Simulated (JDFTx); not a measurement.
The system is TiS.

```
CELL_PARAMETERS angstrom
3.26717 0.00000 0.00000
-1.63359 2.82945 0.00000
0.00000 0.00000 3.21706
ATOMIC_POSITIONS crystal
Ti 0.66667 0.33333 0.00000
S 0.00000 0.00000 0.50000
```

The cell comes from a database or a generator and needn't be the stable form of this composition.

A run of JDFTx 1.7.0 (patched build) on this cell left the log below. Logs are shortened: lines on timing, memory, paths and dates and some standing lists are left out, and cuts for length are marked.

```text
*************** JDFTx 1.7.0 (patched build) ***************

Input parsed successfully to the following command list (including defaults):
[... the input with its defaults ...]

---------- Setting up symmetries ----------

Found 24 point-group symmetries of the bravais lattice
Found 12 space-group symmetries with basis
Applied RMS atom displacement 1.7823e-10 bohrs to make symmetries exact.

---------- Initializing the Grid ----------
R =
[      6.17406     -3.08703            0  ]
[            0      5.34689            0  ]
[            0            0      6.07937  ]
unit cell volume = 200.692
G =
[    1.01768   0.587555         -0  ]
[          0    1.17511          0  ]
[          0         -0    1.03353  ]
Minimum fftbox size, Smin = [  52  52  52  ]
Chosen fftbox size, S = [  54  54  54  ]

---------- Initializing tighter grid for wavefunction operations ----------
R =
[      6.17406     -3.08703            0  ]
[            0      5.34689            0  ]
[            0            0      6.07937  ]
unit cell volume = 200.692
G =
[    1.01768   0.587555         -0  ]
[          0    1.17511          0  ]
[          0         -0    1.03353  ]
Minimum fftbox size, Smin = [  40  40  36  ]
Chosen fftbox size, S = [  40  40  36  ]

---------- Exchange Correlation functional ----------
Initalized PBEsol GGA exchange.
Initalized PBEsol GGA correlation.

---------- Setting up pseudopotentials ----------
Width of ionic core gaussian charges (only for fluid interactions / plotting) set to 0

Reading pseudopotential file 'pseudo/Ti.upf':
  'Ti' pseudopotential, 'PBESOL' functional
  Generated using ONCVPSP code by D. R. Hamann
  12 valence electrons, 4 orbitals, 6 projectors, 1001 radial grid points, with lMax = 2
    3S    l: 0   occupation:  2.0   eigenvalue: -2.295026
    3P    l: 1   occupation:  6.0   eigenvalue: -1.424955
[... 52 lines left out ...]
	FillingsUpdate:  mu: +0.499313311  nElectrons: 18.000000
SCF: Cycle:  1   F: -68.659713696549048   dF: -2.060e-02   |Residual|: 5.553e-02   |deigs|: 3.838e-02
	FillingsUpdate:  mu: +0.498532818  nElectrons: 18.000000
SCF: Cycle:  2   F: -68.662007896684642   dF: -2.294e-03   |Residual|: 1.831e-02   |deigs|: 4.514e-03
	FillingsUpdate:  mu: +0.495381178  nElectrons: 18.000000
SCF: Cycle:  3   F: -68.662189959024545   dF: -1.821e-04   |Residual|: 6.860e-03   |deigs|: 3.738e-03
	FillingsUpdate:  mu: +0.496302790  nElectrons: 18.000000
SCF: Cycle:  4   F: -68.662197600152254   dF: -7.641e-06   |Residual|: 2.220e-03   |deigs|: 1.250e-03
	FillingsUpdate:  mu: +0.495837801  nElectrons: 18.000000
SCF: Cycle:  5   F: -68.662204816382399   dF: -7.216e-06   |Residual|: 3.375e-04   |deigs|: 5.615e-04
	FillingsUpdate:  mu: +0.495880157  nElectrons: 18.000000
SCF: Cycle:  6   F: -68.662205101814962   dF: -2.854e-07   |Residual|: 2.076e-04   |deigs|: 5.822e-05
	FillingsUpdate:  mu: +0.495849347  nElectrons: 18.000000
SCF: Cycle:  7   F: -68.662205253110656   dF: -1.513e-07   |Residual|: 1.371e-04   |deigs|: 1.381e-04
	FillingsUpdate:  mu: +0.495859762  nElectrons: 18.000000
SCF: Cycle:  8   F: -68.662205290651073   dF: -3.754e-08   |Residual|: 1.079e-04   |deigs|: 9.879e-05
	FillingsUpdate:  mu: +0.495878245  nElectrons: 18.000000
SCF: Cycle:  9   F: -68.662205310059335   dF: -1.941e-08   |Residual|: 1.198e-05   |deigs|: 7.025e-05
	FillingsUpdate:  mu: +0.495878814  nElectrons: 18.000000
SCF: Cycle: 10   F: -68.662205313154743   dF: -3.095e-09   |Residual|: 8.196e-06   |deigs|: 5.205e-05
	FillingsUpdate:  mu: +0.495877954  nElectrons: 18.000000
SCF: Cycle: 11   F: -68.662205314750992   dF: -1.596e-09   |Residual|: 5.444e-06   |deigs|: 5.833e-05
	FillingsUpdate:  mu: +0.495877896  nElectrons: 18.000000
SCF: Cycle: 12   F: -68.662205315110000   dF: -3.590e-10   |Residual|: 8.997e-06   |deigs|: 5.291e-05
	FillingsUpdate:  mu: +0.495878907  nElectrons: 18.000000
SCF: Cycle: 13   F: -68.662205315324186   dF: -2.142e-10   |Residual|: 2.599e-06   |deigs|: 1.486e-04
SCF: Converged (|Delta E|<1.000000e-09 for 2 iters).

Setting wave functions to eigenvectors of Hamiltonian
Converging empty states (this may take a while):
EmptyStates: None of the convergence criteria satisfied.
|deigs|: 4.111e-04

# Stress tensor in Cartesian coordinates [Eh/a0^3]:
[  0.000178502            0            0  ]
[            0  0.000178502            0  ]
[            0            0  0.000208644  ]

# Ionic positions in lattice coordinates:
ion Ti   0.666666666683333   0.333333333316667   0.000000000000000 1
ion S   0.000000000016667  -0.000000000016667   0.500000000000000 1

# Forces in Cartesian coordinates:
force Ti   0.000000000000000   0.000000000000000   0.000000000000000 1
force S   0.000000000000000  -0.000000000000000   0.000000000000000 1

# Energy components:
   Eewald =      -52.6993812889750188
       EH =       13.8895674109172536
     Eloc =      -49.1564688107573815
      Enl =        1.9409586454174863
      Exc =      -11.8858101313071689
 Exc_core =        1.7756814988722707
       KE =       27.4733514629826985
-------------------------------------
     Etot =      -68.6621012128498478
       TS =        0.0001041024743366
-------------------------------------
        F =      -68.6622053153241865

IonicMinimize: Iter:   0  F: -68.662205315324186  |grad|_K:        nan
IonicMinimize: None of the convergence criteria satisfied after 0 iterations.

#--- Lowdin population analysis ---
# oxidation-state Ti +0.417
# oxidation-state S -0.226

Dumping 'run.eigStats' ...
	eMin: -1.598838 at state 0 ( [ +0.000000 +0.000000 +0.000000 ] spin 0 )
	HOMO: +0.493952 at state 4 ( [ +0.000000 +0.000000 +0.500000 ] spin 0 )
	mu  : +0.495880
	LUMO: +0.497109 at state 55 ( [ +0.333333 +0.333333 +0.000000 ] spin 0 )
	eMax: +0.837120 at state 2 ( [ +0.000000 +0.000000 +0.250000 ] spin 0 )
	HOMO-LUMO gap: +0.003156
	Optical gap  : +0.013033 at state 50 ( [ +0.222222 +0.333333 +0.000000 ] spin 0 )
WARNING: the last solve of the electrons (or of bands or displaced states from it) ended unconverged.
Done!
```

What input gives this log?

Single point with PBEsol, no spin polarisation. The files as run (others can give the same):

TiS.in
```
lattice \
    6.1740579794    -3.0870289898     0.0000000000 \
    0.0000000000     5.3468910546     0.0000000000 \
    0.0000000000     0.0000000000     6.0793663138
coords-type Lattice
ion Ti     0.6666666667     0.3333333333     0.0000000000 1
ion S      0.0000000000     0.0000000000     0.5000000000 1

ion-species pseudo/Ti.upf
ion-species pseudo/S.upf
elec-cutoff 42 336
elec-ex-corr gga-PBEsol
kpoint-folding 9 9 8
elec-smearing Fermi 0.0018374661
elec-n-bands 15
electronic-SCF nIterations 100 energyDiffThreshold 1e-09
electronic-minimize nIterations 30 energyDiffThreshold 1e-7
converge-empty-states yes
forces-output-coords Cartesian

dump-name run.$VAR
dump End Ecomponents EigStats BandEigs Kpoints Forces Stress
```

Potentials or basis: PseudoDojo-SR-PBEsol-0.4.1-standard with smoothed tails.
Command:
```console
$ jdftx -c 1 -i TiS.in -o TiS.out
```

Caveat: the empty levels aren't tightly converged.

Timing: the PBEsol single point behind this (2 atoms in its input) took 2.2 min (wall time) on one thread of Arm Neoverse V1. The host was shared, so the time is rough.
